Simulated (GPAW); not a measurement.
Runs of GPAW 26.7.0 on MnO. The structure is cubic, space group Fm-3m (No. 225). The conventional cell has a = 4.448 Å, b = 4.448 Å, c = 4.448 Å, α = 90.00°, β = 90.00°, γ = 90.00°. Mn (site symmetry m-3m) has 6 O at 2.22 Å as nearest neighbours. O (site symmetry m-3m) has 6 Mn at 2.22 Å as nearest neighbours. The cell is a database's computed one.

```csv
task,level,potentials or basis,U,cell,k mesh,cutoff (eV),smearing,band path,band points,optimizer,fmax,max steps,grid spacing,gap on the mesh (eV),pressure (GPa),moment (μB)
band structure,r2SCAN,"GPAW PAW data sets (gpaw-data 1.2.1), pw",-,as given,7 × 7 × 7,800,fermi-dirac 0.05 eV,"GXWKGLUWLK,UX",100,-,-,-,-,-,3.4,(a)
band structure,PBEsol+U,"PAW data sets generated in the run's folder for this functional, pw",Mn d U = 4 eV,as given,10 × 10 × 10,800,fermi-dirac 0.05 eV,"GXWKGLUWLK,UX",80,-,-,-,-,-,3.5,5.00
hyperfine couplings,RPBE,"the program's PAW data sets (release 1.2.1) made for this functional, fd",-,as given,10 × 10 × 10,-,fermi-dirac 0.05 eV,-,-,-,-,-,0.16 Å,none,-,(b)
relaxation of cell and atoms,PBEsol,"PAW data sets generated in the run's folder for this functional, pw",-,relaxed,9 × 9 × 9,800,fermi-dirac 0.05 eV,-,-,BFGS,0.02 eV/Å,60,-,none,-0.1,4.60
band structure,OLYP,"PAW data sets generated in the run's folder for this functional, pw",-,as given,7 × 7 × 7,800,fermi-dirac 0.05 eV,"GXWKGLUWLK,UX",60,-,-,-,-,-,7.4,4.90
band structure,PBEsol+U,"PAW data sets generated in the run's folder for this functional, pw",Mn d U = 8 eV,as given,10 × 10 × 10,800,fermi-dirac 0.05 eV,"GXWKGLUWLK,UX",80,-,-,-,-,(d),6.1,5.00
single point,PBEsol,"PAW data sets generated in the run's folder for this functional, pw",-,the cell as VASP's run set it,10 × 10 × 10,800,gaussian 0.1 eV,-,-,-,-,-,-,none,-5.8,(c)
```

Alike in all rows: spin collinear, ferromagnetic start.

Problem. Fill in the values left out.

Solution. (a) 4.99; (b) 4.81; (c) 4.72; (d) 0.94.

Caveats: a cell with one magnetic atom can't hold antiferromagnetic order, which such compounds often take; semilocal functionals often make such compounds metallic where correlation or magnetic order opens a gap, which also shifts bond lengths (some runs); the PAW data sets were made with another functional, which shifts forces and pressure a little (some runs); the dipolar part lacks the spin inside other atoms' spheres (some runs); the real-space grid adds noise to forces (some runs); each step starts from the last one's moments, so a moment once lost doesn't come back (some runs); the real-space grid changes only in steps as the cell moves (some runs).

A k mesh can miss the band edges.

A gap of «none» marks a metal or a gap under the smearing width.

Not every run made on this cell is shown here.

Timing: 7 timed runs behind this (inputs of 2 atoms) needed 56 s to 4.6 min of wall time each (median 1.9 min), on one thread of various AMD EPYC, Arm Neoverse and Intel Xeon processors. Among them: OLYP band structure, 56 s; PBEsol single point, 57 s; PBEsol+U band structure (2 runs), 1.9 min each; PBEsol cell relaxation, 2.7 min; r2SCAN band structure, 4.6 min. The times give a sense of scale, and aren't a controlled comparison. The hosts were shared with other jobs, which can slow a run.
